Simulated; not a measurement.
# CrN (P-6m2): settings compared, part 2 of 2

## (8) Single point, r2SCAN, collinear spin, ferromagnetic start, 8.29 Å³/atom (volume scaled by 1.04)

File input.yaml:

```yaml
crystal:
  lattice:
    - [2.7069447738, 0.0, 0.0]
    - [-1.353472387, 2.3442829408, 0.0]
    - [0.0, 0.0, 2.6128804334]
  atoms:
    - { symbol: Cr, position: [0.6666666667, 0.3333333333, 0.5], spin: 3.0 }
    - { symbol: "N", position: [0.3333333333, 0.6666666667, 0.0] }
hamiltonian:
  xc: r2scan
  pseudopotentials: { kind: paw }
magnetization:
  spin_polarized: true
kpoints:
  mp_grid: { grid: [11, 11, 10] }
scf:
  occupations: { method: fermi_dirac, width: 0.05 }
output:
  forces: true
  stress: true
  eigenvalues: true
```

The run is started by

```sh
dft run input.yaml --threads 2 --pin off --max-ram 5632MiB --backend cpu --events-out ev --progress --plain --runs-dir out
```

It took 11 s on 2 threads of AMD EPYC 7R13 (Zen 3), shared host; peak memory 0.43 GiB.

Results (log left out):

```
Free energy            : -3768.4833 eV
Pressure               : -13.2 GPa
Band gap on the k mesh : none (metal or under the smearing width)
Net moment             : -0.57 μB per cell
Absolute moment        : 0.80 μB per cell
Site moments           : Cr -0.61; N +0.10 μB
```

Caveat: the magnetic or orbital state may not be the lowest; a cell with one magnetic atom can't hold antiferromagnetic order, which such compounds often take; the PAW data sets come from PBE, with cores solved anew for the run's functional, which leaves a small shift of forces and pressure.

## (9) Single point, r2SCAN, collinear spin, ferromagnetic start, 8.45 Å³/atom (volume scaled by 1.06)

Edit input.yaml of step 8 so:

```diff
@@ -2,5 +2,5 @@
   lattice:
-    - [2.7069447738, 0.0, 0.0]
-    - [-1.353472387, 2.3442829408, 0.0]
-    - [0.0, 0.0, 2.6128804334]
+    - [2.7241869251, 0.0, 0.0]
+    - [-1.3620934626, 2.3592150819, 0.0]
+    - [0.0, 0.0, 2.6295234327]
   atoms:
```

Potentials or basis: built-in PAW.

The run is started by

```sh
dft run input.yaml --threads 2 --pin off --max-ram 5632MiB --backend cpu --events-out ev --progress --plain --runs-dir out
```

Wall time 14 s (2 threads of AMD EPYC 7R13 (Zen 3), shared host); peak memory 0.43 GiB.

The run converged. Its results:

```
Free energy            : -3768.4521 eV
Pressure               : -17.8 GPa
Band gap on the k mesh : none (metal or under the smearing width)
Net moment             : 0.69 μB per cell
Absolute moment        : 0.97 μB per cell
Site moments           : Cr +0.74; N -0.12 μB
```

Caveat: the magnetic or orbital state may not be the lowest; a cell with one magnetic atom can't hold antiferromagnetic order, which such compounds often take; the PAW data sets come from PBE, with cores solved anew for the run's functional, which leaves a small shift of forces and pressure.

## (10) Equation of state, r2SCAN, collinear spin, ferromagnetic start

No new run: the results of the series are fitted here.

What came out:

| Quantity | Value |
| --- | --- |
| Equilibrium volume | 7.96 Å³/atom |
| Bulk modulus at fixed shape and positions | 358 GPa |
| Pressure derivative of the bulk modulus | 5.3 (rough: it moves with the points fitted) |

Energy against volume, from the lowest point:
```tsv
volume (Å³/atom)	energy (meV/atom)
7.493	34.45
7.653	14.28
7.812	3.13
7.972	0.00
8.131	3.99
8.290	14.27
8.450	29.87
```

Caveat: the magnetic or orbital state may not be the lowest; the cell was scaled at fixed shape and fractional positions, which overstates the stiffness of a crystal with free parameters, most of all of layers and chains; the PAW data sets were made with another functional, which shifts forces and pressure a little.

## (11) Phonons, PBEsol, collinear spin, ferromagnetic start

File input.yaml:

```yaml
crystal:
  lattice:
    - [2.6717856673, 0.0, 0.0]
    - [-1.3358928337, 2.3138342614, 0.0]
    - [0.0, 0.0, 2.57894308]
  atoms:
    - { symbol: Cr, position: [0.6666666667, 0.3333333333, 0.5], spin: 3.0 }
    - { symbol: "N", position: [0.3333333333, 0.6666666667, 0.0] }
hamiltonian:
  xc: pbesol
  pseudopotentials: { kind: paw }
magnetization:
  spin_polarized: true
kpoints:
  mp_grid: { grid: [10, 10, 10] }
scf:
  occupations: { method: fermi_dirac, width: 0.05 }
phonons:
  method: dfpt
  qmesh: [2, 2, 2]
  temperatures: { t_max: 1000, t_step: 100 }
  qpath:
    path:
      - [[0.0, 0.0, 0.0], [0.5, 0.0, 0.0], [0.3333333333, 0.3333333333, 0.0], [0.0, 0.0, 0.0], [0.0, 0.0, 0.5], [0.5, 0.0, 0.5], [0.3333333333, 0.3333333333, 0.5], [0.0, 0.0, 0.5]]
      - [[0.5, 0.0, 0.5], [0.5, 0.0, 0.0]]
      - [[0.3333333333, 0.3333333333, 0.0], [0.3333333333, 0.3333333333, 0.5]]
    npoints: 8
```

Potentials or basis: built-in PAW.

The run is started by

```sh
dft run input.yaml --threads 2 --pin off --max-ram 5632MiB --backend cpu --events-out ev --progress --plain --runs-dir out
```

What it wrote:

```text
Warning: phonons: the dynamical matrix that this run interpolates holds no multipole term above the dipole-dipole one, and a site of this crystal is no centre of inversion, so its interpolated transverse optical and acoustic branches and sound speeds can stay off near Gamma, and the density of states and the thermodynamics with them. What a run solves at a wave vector of phonons.qpoints, Gamma apart, where the deck admits one, is free of this, and under fd what a larger phonons.supercell samples
Warning: RAYON_NUM_THREADS=2 ignored (pool sized by the plan → 2); use --threads N
Engine: dft, x86_64-unknown-linux-gnu
Pseudopotentials: kind: paw
Pseudopotential: Cr, paw, valence charge 14, recommended cutoff 420 eV (normal), Cr.paw
Pseudopotential: N, paw, valence charge 5, recommended cutoff 420 eV (normal), N.paw
Functional definition: PBEsol
  exchange = pbesol_x
  correlation = pbesol_c
Crystal: 2 atoms, lattice volume = 15.943 Å³
Basis set: ecut = 420 eV, 315 PW (Γ), exchange–correlation on 36×36×36 points (8 copies of the dense FFT grid, shifted against one another)
Bands: 15, of which v1, the nominal top of the filled ones, is band 10 counted from 1 (9 counted from 0)
Symmetry: 12 space group operations
Space group: P-6m2 (ITA 187), of the structure as read, at distance tolerance 2.5e-5 Å
Magnetic group: BNS 187.209 (UNI 1439), of the structure as read, at distance tolerance 2.5e-5 Å
k-points: 84 of 1000 (time reversal used)
Non-local potential: Cr, projectors of the file, l = 0: 3, l = 1: 2, l = 2: 3, l = 3: 1
Non-local potential: N, projectors of the file, l = 0: 2, l = 1: 2, l = 2: 1
PAW form: soft (Blöchl's): semilocal exchange-correlation on the pseudo side does not see the compensation charge
PAW frozen core: Cr, regenerated for the run's functional, and the local potential with it (the file was generated under x = pbe(κ = 0.804, μ = 0.2195149727645171), c = pbe(β = 0.06672455060314922))
PAW frozen core: N, regenerated for the run's functional, and the local potential with it (the file was generated under x = pbe(κ = 0.804, μ = 0.2195149727645171), c = pbe(β = 0.06672455060314922))
PAW one-centre angular grid: Cr, 590 points (default); XC on 64 Gauss nodes
PAW one-centre angular grid: N, 110 points (default); XC on 64 Gauss nodes
Initial density: superposition of atomic densities (chi_scale 0.1, normalization cell, long waves kept (reshape's long-wave potential 0.00 eV rms))
Starting moments: Σ|m| = 3 μB on 1 of 2 sites
Initial wavefunctions: pseudopotential atomic-orbital guess
Functional: x = pbesol(κ = 0.804, μ = 0.12345679012345678), c = pbesol(β = 0.046)
SCF 1 converged in 12 iterations: F = -3729.115986 eV  dr2 = 2.40e-10
[... 28 lines left out ...]
Per-site moments (μB) at R_I (Å): [(0.0, 0.8293421398039329), (0.0, 0.8293421398039329)]
Free energy (F): -3729.115986 eV
Harris-Foulkes:  -3729.115986 eV  (|F-HF|=4.55e-13)
Internal energy: -3729.103634 eV  (E = F + TS)
E sigma→0 (E₀):  -3729.109810 eV
Entropy (-TS):   -0.012353 eV (-6.176 meV/atom)
Fermi energy:    19.550809 eV
--- Per-component energies (eV) ---
  E_band       = -110.355570
  E_kinetic    = 475.774052
  E_local      = -1302.190914  (includes V_loc(G=0)·N_el)
  E_nonlocal   = 125.187084
  E_hartree    = 551.585045
  E_xc         = -199.558304
  E_vxc        = -255.563293  (∫ρ·V_xc dr)
  E_paw        = -1288.896070  (= ΣΔE_a)
  E_vpaw       = -256.733065  (= ΣTr[D̂ρ^β])
  E_aug_tail   = 0.000483  (compensation charges beyond the density's cutoff)
  E_ewald      = -2091.193108
  E_core_change = 0.188098  (= ΣΔE_core)
  E_smearing   = -0.012353  (= −TS)
  E_closure    = -0.000000  (closes the sum)
  Σ components = -3729.115986   (vs F -3729.115986, Δ=0.00e0)
--- Band table (eV; the first three rows and the last of 168) ---
  k-point 0 ↑: bands = ["-52.8663", "-24.3040", "-24.0070", "-24.0070", "0.8600", "14.9298", "14.9298", "15.4235", "17.0087", "19.8654", "19.8654", "21.9483", "21.9483", "25.4942"]
  k-point 1 ↑: bands = ["-52.8603", "-24.3554", "-24.0024", "-24.0024", "1.0427", "14.7479", "15.0184", "15.0184", "17.4162", "19.5306", "19.5306", "22.0687", "22.0687", "25.7852"]
  k-point 2 ↑: bands = ["-52.8446", "-24.4886", "-23.9905", "-23.9905", "1.5569", "13.3420", "15.2550", "15.2550", "18.2244", "18.8858", "18.8858", "22.1276", "22.1276", "26.5221"]
  k-point 83 ↓: bands = ["-52.7201", "-24.6891", "-24.3315", "-24.2333", "4.1547", "11.1275", "12.0386", "14.7187", "18.0062", "20.6187", "21.2312", "22.2383", "23.9594", "27.7582"]
--- Phonons (Γ-DFPT): 4 representative perturbations + reference (Σ response iterations 12) ---
  ASR residual: 5.666e-4 → 0.000e0 eV/Å²; symmetrization residual: 1.535e-6 eV/Å²
  ASR residual per site (eV/Å²): 5.67e-4 6.96e-5
  Γ frequencies (cm⁻¹): 0.00 0.00 0.00 556.43 587.53 587.53
--- Phonons (arbitrary-q DFPT): 4 irreducible q on the 2×2×2 mesh ---
  q = [0.0000, 0.0000, 0.0000] (star 1, of the zone-centre solve; hermiticity 2.19e-7, symmetrization 7.27e-11): -0.00 -0.00 0.00 556.43 587.53 587.53
  q = [0.0000, 0.0000, -0.5000] (star 1, 4 solved perturbations in 540 linear systems a pass and spin channel, the states on 186 of 1000 k-point pairs; hermiticity 1.60e-9, symmetrization 8.00e-10): 240.43 240.43 432.46 432.46 444.34 657.44
  q = [0.0000, -0.5000, 0.0000] (star 3, 6 solved perturbations on 186 of 1000 k-point pairs; hermiticity 4.80e-8, symmetrization 1.38e-10): 242.72 263.81 377.39 392.15 542.04 691.90
  q = [0.0000, -0.5000, -0.5000] (star 3, 6 solved perturbations on 186 of 1000 k-point pairs; hermiticity 7.27e-8, symmetrization 8.43e-11): 274.65 358.40 432.89 516.32 602.79 620.80
  sum rule: each row above includes the acoustic sum rule's correction from the zone centre's row sums; it moved no ω² by more than (1.72 cm⁻¹)²
  mesh force constants: q→R imaginary residual 3.63e-18; ASR residual 5.666e-4 → 0.000e0 eV/Å²; symmetrization residual 2.487e-14 eV/Å²
  interpolated dispersion: 75 rows × 6 modes
  density of states and harmonic sums: on the 26×26×24 q-mesh, interpolated from the force constants of a 2×2×2 supercell (no non-analytic term)
  largest difference from the sums on the solved wave vectors: F 4.38e-2 eV, S 7.61e-5 and C_V 3.23e-5 eV/K
  zero-point energy: 0.160028 eV/cell   skipped modes (ω ≤ 0): 3   left out of the sums: 3.08e-5 of the cell's modes: C_V's classical limit lies that fraction below 3 k_B per atom; for a crystal, a wire or a layer, F and S can be off by more, and a phonons.interpolated_qmesh denser along its periods is the remedy for the sampling
```

phbands.tsv:

```text
# q_distance	omega_0_inv_cm	omega_1_inv_cm	omega_2_inv_cm	omega_3_inv_cm	omega_4_inv_cm	omega_5_inv_cm	omega_0_thz	omega_1_thz	omega_2_thz	omega_3_thz	omega_4_thz	omega_5_thz
# format = dft-phbands/1
[... 76 lines left out ...]
10.464273	338.092072	346.999895	357.481200	487.944225	603.171345	606.470482	10.135745	10.402795	10.717017	14.628200	18.082622	18.181528
10.616544	334.447248	339.437105	387.281460	531.685723	597.400633	598.162636	10.026476	10.176068	11.610406	15.939537	17.909620	17.932465
10.768816	331.483310	332.864555	410.192249	566.142720	589.513844	594.341632	9.937620	9.979028	12.297254	16.972532	17.673180	17.817914
10.921087	328.392801	329.576257	424.358941	584.134940	588.045772	592.100223	9.844969	9.880448	12.721961	17.511925	17.629169	17.750718
11.073358	326.807136	328.921811	429.115897	582.224251	591.388649	595.546512	9.797431	9.860828	12.864571	17.454644	17.729386	17.854035
```

It took 60 s on 2 threads of AMD EPYC 7R13 (Zen 3), shared host; peak memory 0.55 GiB.

What came out:

```
Free energy              : -3729.1160 eV
Band gap on the k mesh   : none (metal or under the smearing width)
Net moment               : 0.00 μB per cell
Absolute moment          : 0.00 μB per cell
Highest phonon frequency : 692 cm⁻¹
```

Phonon frequencies in cm⁻¹ (negative: imaginary):
```
                q point              frequencies
  (0.000, 0.000, 0.000)        0 0 0 556 588 588
 (0.000, 0.000, -0.500)  240 240 432 432 444 657
 (0.000, -0.500, 0.000)  243 264 377 392 542 692
(0.000, -0.500, -0.500)  275 358 433 516 603 621
```

Caveat: the starting moments collapsed, and a magnetic state may lie lower; the q mesh is small, so phonon branches between its points and thermal values are rough; the PAW data sets come from PBE, with cores solved anew for the run's functional, which leaves a small shift of forces and pressure. With open d or f shells a metallic result of PBEsol can be an artefact of self-interaction; +U or a hybrid may open a gap.
